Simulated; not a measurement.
# BaF2 (Frankdicksonite) (Fm-3m): notebook, part 2 of 2

Earlier steps stand in the parts before.

## (3) Relaxation of cell and atoms, PBE

Contents of input.yaml:

```yaml
crystal:
  lattice:
    - [0.0, 3.10005, 3.10005]
    - [3.10005, 0.0, 3.10005]
    - [3.10005, 3.10005, 0.0]
  atoms:
    - { symbol: Ba, position: [0.0, 0.0, 0.0] }
    - { symbol: F, position: [0.75, 0.75, 0.75] }
    - { symbol: F, position: [0.25, 0.25, 0.25] }
hamiltonian:
  xc: pbe
  pseudopotentials: { kind: paw }
kpoints:
  mp_grid: { grid: [8, 8, 8] }
scf:
  occupations: { method: fermi_dirac, width: 0.05 }
output:
  forces: true
  stress: true
  eigenvalues: true
  write_density: true
  write_potential: true
  elf: true
  volumetric_format: npy
relax:
  f_tol: 0.01
  max_steps: 40
  cell: { stress_tol: 0.05 }
```

Potentials or basis: built-in PAW.

Launch:

```bash
> dft run input.yaml --threads 2 --pin off --max-ram 5632MiB --backend cpu --events-out ev --progress --plain --runs-dir out
```

Standard output:

```text
Warning: RAYON_NUM_THREADS=2 ignored (pool sized by the plan → 2); use --threads N
Engine: dft, aarch64-unknown-linux-gnu
Pseudopotentials: kind: paw
Pseudopotential: Ba, paw, valence charge 10, recommended cutoff 420 eV (normal), Ba.paw
Pseudopotential: F, paw, valence charge 7, recommended cutoff 420 eV (normal), F.paw
Functional definition: PBE
  parameter kappa = 0.804
  parameter beta = 0.06672455060314922
  exchange = pbe_x(kappa = kappa, mu = beta*pi^2/3)
  correlation = pbe_c(beta = beta)
Crystal: 3 atoms, lattice volume = 59.585 Å³
Basis set: ecut = 420 eV, 1211 PW (Γ), exchange–correlation on 60×60×60 points (8 copies of the dense FFT grid, shifted against one another)
Bands: 16, of which v1, the nominal top of the filled ones, is band 12 counted from 1 (11 counted from 0)
Symmetry: 48 space group operations
Space group: Fm-3m (ITA 225), of the structure as read, at distance tolerance 3.9e-5 Å
k-points: 29 of 512
Non-local potential: Ba, projectors of the file, l = 0: 3, l = 1: 2, l = 2: 2, l = 3: 2
Non-local potential: F, projectors of the file, l = 0: 2, l = 1: 2, l = 2: 1
PAW form: soft (Blöchl's): semilocal exchange-correlation on the pseudo side does not see the compensation charge
PAW one-centre angular grid: Ba, 194 points (default); XC on 64 Gauss nodes
PAW one-centre angular grid: F, 110 points (default); XC on 64 Gauss nodes
Initial density: superposition of atomic densities (neutral atoms: chi_scale 0, normalization atom), corrected by the library's trained network
Initial wavefunctions: pseudopotential atomic-orbital guess
Functional: x = pbe(κ = 0.804, μ = 0.2195149727645171), c = pbe(β = 0.06672455060314922)
SCF iter   1: F=—  HF=-7572.403702 eV  |F-HF|=—  |Δ(HF+E_count)|=         —  Δρ=6.33e-4  dr2=1.99e-4  ethr=1.77e-3  ⟨swp⟩=7.5  Hψ=3196  notcnv=0
preconditioner: auto → none  [insulator: Δε(μ)=6.823 eV  Ē_g=16.739 eV  σ=0.050 eV  W_gap=1.00  n_scr=14 (ndim 8)  ℏωp=23.6 eV  f_vac=0.138  D(μ)=0.00/eV (n_scr^D=0)  ε∞_Penn≈3.0]
SCF iter   2: F=—  HF=-7572.404199 eV  |F-HF|=—  |Δ(HF+E_count)|=   4.97e-4  Δρ=9.23e-4  dr2=3.43e-4  ethr=8.28e-7  ⟨swp⟩=2.0  Hψ=1074  notcnv=0
SCF iter   3: F=—  HF=-7572.404161 eV  |F-HF|=—  |Δ(HF+E_count)|=   3.75e-5  Δρ=2.44e-4  dr2=2.42e-5  ethr=8.28e-7  ⟨swp⟩=2.0  Hψ=637  notcnv=0
SCF iter   4: F=—  HF=-7572.404332 eV  |F-HF|=—  |Δ(HF+E_count)|=   1.71e-4  Δρ=1.53e-4  dr2=1.21e-5  ethr=1.01e-7  ⟨swp⟩=2.1  Hψ=814  notcnv=0
SCF iter   5: F=—  HF=-7572.404330 eV  |F-HF|=—  |Δ(HF+E_count)|=   1.82e-6  Δρ=6.72e-5  dr2=2.16e-6  ethr=5.04e-8  ⟨swp⟩=2.4  Hψ=614  notcnv=0
SCF iter   6: F=—  HF=-7572.404330 eV  |F-HF|=—  |Δ(HF+E_count)|=   4.11e-7  Δρ=2.65e-5  dr2=3.63e-7  ethr=9.00e-9  ⟨swp⟩=2.4  Hψ=597  notcnv=0
SCF iter   7: F=-7572.404330 eV  HF=-7572.404330 eV  |F-HF|=2.26e-8  |Δ(HF+E_count)|=   9.07e-8  Δρ=6.97e-6  dr2=2.54e-8  ethr=4.17e-10  ⟨swp⟩=6.4  Hψ=3105  notcnv=0
SCF 1 converged in 7 iterations: F = -7572.404330 eV  dr2 = 2.54e-8
relax step   1: F+E_penalty+E_count = -7572.40432986 eV  Δ(F+E_penalty+E_count) = +0.000e0 eV  max|allowed force component| = 8.481e-18 eV/Å  Δτ_max = 0.0000 Å  P = +1.271 GPa  Ω = 59.585 Å³  (7 SCF iters, dr2 threshold 1.00e-7 eV, accepted)
Crystal: 3 atoms, lattice volume = 62.321 Å³
Basis set: ecut = 420 eV, 1243 PW (Γ), exchange–correlation on 60×60×60 points (8 copies of the dense FFT grid, shifted against one another)
Initial density: handed on by an earlier stage of this run
[... 40 lines left out ...]
SCF iter   3: F=—  HF=-7572.409217 eV  |F-HF|=—  |Δ(HF+E_count)|=   3.35e-7  Δρ=2.03e-5  dr2=2.76e-7  ethr=8.69e-9  ⟨swp⟩=2.0  Hψ=783  notcnv=0
SCF iter   4: F=—  HF=-7572.409217 eV  |F-HF|=—  |Δ(HF+E_count)|=   4.95e-8  Δρ=5.97e-6  dr2=1.98e-8  ethr=1.15e-9  ⟨swp⟩=2.6  Hψ=693  notcnv=0
SCF iter   5: F=-7572.409217 eV  HF=-7572.409217 eV  |F-HF|=5.30e-10  |Δ(HF+E_count)|=   1.30e-8  Δρ=8.01e-7  dr2=3.54e-10  ethr=7.85e-11  ⟨swp⟩=8.2  Hψ=3278  notcnv=0
SCF 5 converged in 5 iterations: F = -7572.409217 eV  dr2 = 3.54e-10
relax step   5: F+E_penalty+E_count = -7572.40921742 eV  Δ(F+E_penalty+E_count) = +1.816e-4 eV  max|allowed force component| = 1.773e-17 eV/Å  Δτ_max = 0.0000 Å  P = +0.008 GPa  Ω = 60.918 Å³  energy of the carried Pulay correction = -2.067e-4 eV  (5 SCF iters, dr2 threshold 1.88e-8 eV, accepted)
iter 1 solved again at ethr=8.20e-7 eV; its pass at ethr=3.10e-3 eV (dr2=1.97e-4 eV) is discarded
SCF iter   1: F=—  HF=-7572.409512 eV  |F-HF|=—  |Δ(HF+E_count)|=         —  Δρ=2.22e-5  dr2=4.38e-8  ethr=8.20e-7  ⟨swp⟩=2.3  Hψ=4256  notcnv=0
eigensolver tolerance schedule: the retry pair's looser diagonalisation over-reported the residual by 4486.99 of it (diagonalisation noise at an unbounded share of the residual, at the tolerance the schedule requests for it); recorded, not acted on — ethr = c·dr2/N_el stays at c = 1.0e-1
preconditioner: auto → none  [insulator: Δε(μ)=6.731 eV  Ē_g=16.640 eV  σ=0.050 eV  W_gap=1.00  n_scr=14 (ndim 8)  ℏωp=23.3 eV  f_vac=0.140  D(μ)=0.00/eV (n_scr^D=0)  ε∞_Penn≈3.0]
SCF iter   2: F=—  HF=-7572.409609 eV  |F-HF|=—  |Δ(HF+E_count)|=   9.64e-5  Δρ=9.78e-6  dr2=1.53e-8  ethr=1.83e-10  ⟨swp⟩=3.0  Hψ=1036  notcnv=0
SCF iter   3: F=—  HF=-7572.409609 eV  |F-HF|=—  |Δ(HF+E_count)|=   1.08e-8  Δρ=5.32e-6  dr2=3.60e-9  ethr=6.36e-11  ⟨swp⟩=2.0  Hψ=637  notcnv=0
SCF iter   4: F=—  HF=-7572.409609 eV  |F-HF|=—  |Δ(HF+E_count)|=   2.53e-9  Δρ=8.21e-7  dr2=1.76e-10  ethr=1.50e-11  ⟨swp⟩=2.0  Hψ=783  notcnv=0
SCF iter   5: F=-7572.409609 eV  HF=-7572.409609 eV  |F-HF|=4.55e-12  |Δ(HF+E_count)|=  2.00e-11  Δρ=1.73e-7  dr2=5.06e-12  ethr=1.00e-12  ⟨swp⟩=7.3  Hψ=2732  notcnv=0
SCF 6 converged in 5 iterations: F = -7572.409609 eV  dr2 = 5.06e-12
relax step   6: F+E_penalty+E_count = -7572.40960865 eV  Δ(F+E_penalty+E_count) = -3.912e-4 eV  max|allowed force component| = 1.927e-17 eV/Å  Δτ_max = 0.0000 Å  P = +0.012 GPa  Ω = 60.918 Å³  stress off target by 1.24e-2 GPa  SCF on the basis re-selected at this cell (its energy is not comparable with the rows above)  (5 SCF iters)
basis re-selected at this cell: Δ(F+E_penalty+E_count) = -3.912e-4 eV, ΔP = +0.004 GPa vs the last step (what re-selecting the basis moved, of the pressure what is left beyond the Pulay correction that the steps carried, after the strain that the cell walked since its last selection, with what the two solves' SCF thresholds leave and, on support functions, any second-order correction that the steps lacked; it is no measure of the basis error at this ecutwfc). This SCF's stress stands 1.24e-2 GPa from its target on what of the cell is left free (relax.cell.stress_tol is 5.00e-2 GPa) and its largest allowed force component is 1.93e-17 eV/Å (relax.f_tol is 1.00e-2 eV/Å): within both
SCF converged after 5 iterations
Free energy (F): -7572.409609 eV
Harris-Foulkes:  -7572.409609 eV  (|F-HF|=4.55e-12)
Internal energy: -7572.409609 eV  (E = F + TS)
E sigma→0 (E₀):  -7572.409609 eV
Fermi energy:    6.417933 eV
--- Per-component energies (eV) ---
  E_band       = -106.640695
  E_kinetic    = 583.080483
  E_local      = -1565.559902  (includes V_loc(G=0)·N_el)
  E_nonlocal   = 203.430401
  E_hartree    = 591.416396
  E_xc         = -329.906592
  E_vxc        = -342.932555  (∫ρ·V_xc dr)
  E_paw        = -5626.505870  (= ΣΔE_a)
  E_vpaw       = -167.496055  (= ΣTr[D̂ρ^β])
  E_aug_tail   = 0.004121  (compensation charges beyond the density's cutoff)
  E_ewald      = -1428.368646
  E_smearing   = -0.000000  (= −TS)
  E_closure    = 0.000000  (closes the sum)
  Σ components = -7572.409609   (vs F -7572.409609, Δ=0.00e0)
--- Forces (eV/Å), atoms counted from 1 ---
  atom   1  Ba     0.00000000    -0.00000000    -0.00000000
  atom   2  F     -0.00000000    -0.00000000    -0.00000000
  atom   3  F      0.00000000     0.00000000     0.00000000
  max |Σ_I F_I| component: 1.39e-17 eV/Å
--- Stress (GPa, compression-positive) ---
        0.012368      -0.000000      -0.000000
       -0.000000       0.012368       0.000000
       -0.000000      -0.000000       0.012368
  P = ⅓ Tr σ = 0.0124 GPa (0.124 kbar)
--- Band table (eV; the first three rows and the last of 29) ---
  k-point 0: bands = ["-20.1127", "-15.9686", "-15.9318", "-4.9788", "-4.9788", "-4.9788", "1.5183", "1.5183", "1.5183", "2.8440", "2.8440", "2.8440", "9.6593", "12.1131", "12.1131", "14.2084"]
  k-point 1: bands = ["-20.0863", "-15.9828", "-15.9642", "-5.0055", "-5.0012", "-5.0012", "1.5806", "1.5806", "1.6702", "2.7424", "2.8245", "2.8245", "10.0043", "12.0947", "12.0947", "14.0082"]
  k-point 2: bands = ["-20.0205", "-16.0590", "-16.0031", "-5.0640", "-5.0539", "-5.0539", "1.7255", "1.7255", "2.0370", "2.5338", "2.7839", "2.7839", "10.7981", "12.0739", "12.0739", "13.5647"]
  k-point 28: bands = ["-19.8549", "-16.1714", "-16.1714", "-5.3550", "-5.0882", "-5.0882", "1.7612", "2.3283", "2.5893", "2.5893", "2.6550", "2.7401", "10.4624", "12.6671", "12.7393", "12.7393"]
--- Relaxed structure (4 steps of the walk, 3 accepted, 2 SCFs on fresh bases) ---
  F+E_penalty+E_count = -7572.40960865 eV   max|allowed force component| = 1.927e-17 eV/Å   (the final SCF, on the basis selected at the relaxed cell)
  cell:  # Å, volume = 60.9178 Å³
    - [-7.006135105431305e-35, 3.1229956587434584, 3.1229956587434584]
    - [3.1229956587434584, -6.209986104891629e-35, 3.1229956587434584]
    - [3.1229956587434584, 3.1229956587434584, 7.404212485301404e-35]
  atoms:
    - { symbol: Ba, position: [1.402144122957362e-36, -1.8335730838673195e-36, 8.089293017061702e-37] }
    - { symbol: F, position: [0.7500000000000001, 0.7500000000000001, 0.7500000000000001] }
    - { symbol: F, position: [0.25, 0.25, 0.25] }
```

rho_z.tsv:

```text
# z_ang	rho[e/angstrom^3]
# format = dft-planar-average/11
# lattice	-0.000000000	3.122995659	3.122995659
# lattice	3.122995659	-0.000000000	3.122995659
# lattice	3.122995659	3.122995659	0.000000000
# sites	3
# site	56	-0.000000000	0.000000000	-0.000000000
# site	9	4.684493488	4.684493488	4.684493488
# site	9	1.561497829	1.561497829	1.561497829
0.000000	3.538152e-1
0.147219	3.614742e-1
0.294439	3.846760e-1
0.441658	4.265462e-1
0.588878	4.912146e-1
0.736097	5.708593e-1
[... 22 lines left out ...]
4.122144	3.846760e-1
4.269363	3.614742e-1
```

Run time: 7.2 s. Hardware: 2 threads of Arm Neoverse V1, shared host; peak memory 0.34 GiB.

Results:

```
Free energy                            : -7572.4096 eV
Relaxed volume                         : 20.31 Å³/atom
Relaxed cell                           : a = 4.417 Å, b = 4.417 Å, c = 4.417 Å, α = 60.00°, β = 60.00°, γ = 60.00°
Space group after relaxing (to 0.05 Å) : Fm-3m (No. 225)
Energy gained by relaxing              : 1.8 meV/atom
Ionic steps                            : 5
Pressure after relaxing                : 0.0 GPa
Band gap on the k mesh                 : 6.73 eV, indirect (least direct gap 6.82 eV)
```

The path:
```
step  energy change (eV)  largest force (eV/Å)  volume (Å³)
   1              0.0000                0.0000        59.58
   2             -0.0017                0.0000        60.83
   3             -0.0051                0.0000        60.83
   4             -0.0049                0.0000        60.92
   5             -0.0053                0.0000        60.92
```

Final structure:
```xyz
3
Lattice="0.0000 3.1230 3.1230 3.1230 0.0000 3.1230 3.1230 3.1230 0.0000" Properties=species:S:1:pos:R:3 pbc="T T T"
Ba    0.0000    0.0000    0.0000
F     4.6845    4.6845    4.6845
F     1.5615    1.5615    1.5615
```

Levels at points of the mesh, in eV from the valence-band top:
| k point | band 10 | band 11 | band 12 | band 13 | band 14 | band 15 |
| --- | --- | --- | --- | --- | --- | --- |
| (0.00, 0.00, 0.00) | -0.08 | -0.08 | -0.08 | 6.73 | 9.19 | 9.19 |
| (0.00, 0.00, -0.50) | -0.36 | -0.17 | -0.17 | 9.04 | 9.16 | 9.16 |
| (0.00, -0.50, -0.50) | -0.32 | -0.32 | -0.14 | 7.27 | 8.97 | 10.62 |

Caveat: the plane-wave basis is chosen anew once the cell has moved, so the energies of steps on either side of that aren't comparable; the pressure holds a Pulay correction of +0.4 GPa for the finite cutoff; spin-orbit coupling is left out, which moves the levels of the heavy elements.
